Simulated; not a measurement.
A run of the program:

File input.yaml:

```yaml
crystal:
  lattice:
    - [4.752, 0.0, 0.0]
    - [0.0, 4.752, 0.0]
    - [0.0, 0.0, 4.752]
  atoms:
    - { symbol: Tl, position: [0.497161, 0.501925, 0.00501] }
    - { symbol: Tl, position: [0.499255, -0.006996, 0.505898] }
    - { symbol: Tl, position: [-0.000751, 0.509892, 0.503505] }
    - { symbol: Pr, position: [-0.001485, 0.002293, -0.005088], spin: 2.0 }
hamiltonian:
  xc: pbe
  pseudopotentials: { kind: paw }
magnetization:
  spin_polarized: true
kpoints:
  mp_grid: { grid: [6, 6, 6] }
scf:
  occupations: { method: fermi_dirac, width: 0.05 }
output:
  forces: true
  stress: true
  eigenvalues: true
```

Potentials or basis: built-in PAW.

Command:

```console
$ dft run input.yaml --threads 2 --pin off --max-ram 5120MiB --backend cpu --events-out ev --progress --plain --runs-dir out
```

Hardware: 2 threads of Intel(R) Xeon(R) Platinum 8375C CPU @ 2.90GHz (Ice Lake), on a shared host.

Problem. Estimate the wall time of this run.

Solution. It took 92 s on 2 threads of Intel(R) Xeon(R) Platinum 8375C CPU @ 2.90GHz (Ice Lake), with other jobs on the host, peak memory 0.88 GiB. Counts: scf iterations 17, plane waves 2103, k points 112, bands 35.
